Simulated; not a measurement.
CH4 (I-43m) from a database structure, relaxed with r2SCAN+rVV10 in a plane-wave code. Space group I-43m (No. 217), cubic; a = 4.505 Å in the conventional setting, 9.15 Å³ an atom. Around H lie 1 C at 1.09 Å; around C lie 4 H at 1.09 Å.

The axes x, y and z are those of this cell:
```
H C
1.0
    -2.25269    2.25269    2.25269
     2.25269   -2.25269    2.25269
     2.25269    2.25269   -2.25269
H C
4 1
Direct
  0.00000 0.00000 0.72093
  0.72093 0.00000 0.00000
  0.00000 0.72093 0.00000
  0.27907 0.27907 0.27907
  0.00000 0.00000 0.00000
```

Unstrained: With PBE the gap is 7.946 eV and direct, at Γ. r2SCAN gives a direct gap of 8.504 eV at Γ. The HSE06 gap is direct at Γ: 9.461 eV. Meshes: PBE 8×8×8, r2SCAN 8×8×8, HSE06 4×4×4. Strains are changes of length per length. After each strain the atoms were relaxed again with r2SCAN+rVV10 in this cell and within any symmetry left, so distortions that break it or need a larger cell weren't tested; points keep the names that they have in the unstrained zone. Calculated for a static, non-magnetic cell.

Question: Estimate what uniaxial +3.45 % along x, other directions held does to the gap.

Answer: PBE: the gap goes from 7.946 to 7.895 eV (-0.051 eV); with r2SCAN the top three valence levels at Γ, degenerate before, become 1+2 from the top over 20 meV. r2SCAN: the gap goes from 8.504 to 8.463 eV (-0.041 eV). HSE06: the gap goes from 9.461 to 9.404 eV (-0.057 eV).

Question: Estimate what uniaxial +2.16 % along y, other directions held does to the gap.

Answer: PBE: the gap goes from 7.946 to 7.914 eV (-0.032 eV); with r2SCAN the top three valence levels at Γ, degenerate before, become 1+2 from the top over 12 meV. r2SCAN: the gap goes from 8.504 to 8.478 eV (-0.026 eV). HSE06: the gap goes from 9.461 to 9.425 eV (-0.036 eV).

Question: Estimate what uniaxial +5.6 % along z, other directions held does to the gap.

Answer: PBE: the gap goes from 7.946 to 7.863 eV (-0.083 eV); with r2SCAN the top three valence levels at Γ, degenerate before, become 1+2 from the top over 33 meV. r2SCAN: the gap goes from 8.504 to 8.438 eV (-0.066 eV). HSE06: the gap goes from 9.461 to 9.369 eV (-0.092 eV).

The meshes of the hybrids are coarse, so their gaps aren't converged to the digits shown.

The splittings at Γ are without spin-orbit coupling, which regroups them where it is of like size.

Wall times with 5 atoms in the input: PBE single point (4 runs), 0.69 to 1.3 s each; r2SCAN single point (4 runs), 1.3 to 3 s each; HSE06 single point (4 runs), 5 to 7.9 s each. They ran on 4 threads of Arm Neoverse V1. Launch command: `dft run input.yaml --threads 4 --pin off --max-ram 4608MiB --backend cpu --events-out ev --progress --plain --runs-dir out`. This isn't a like-for-like benchmark. The hosts were shared, so the times are rough. The program was a development build.
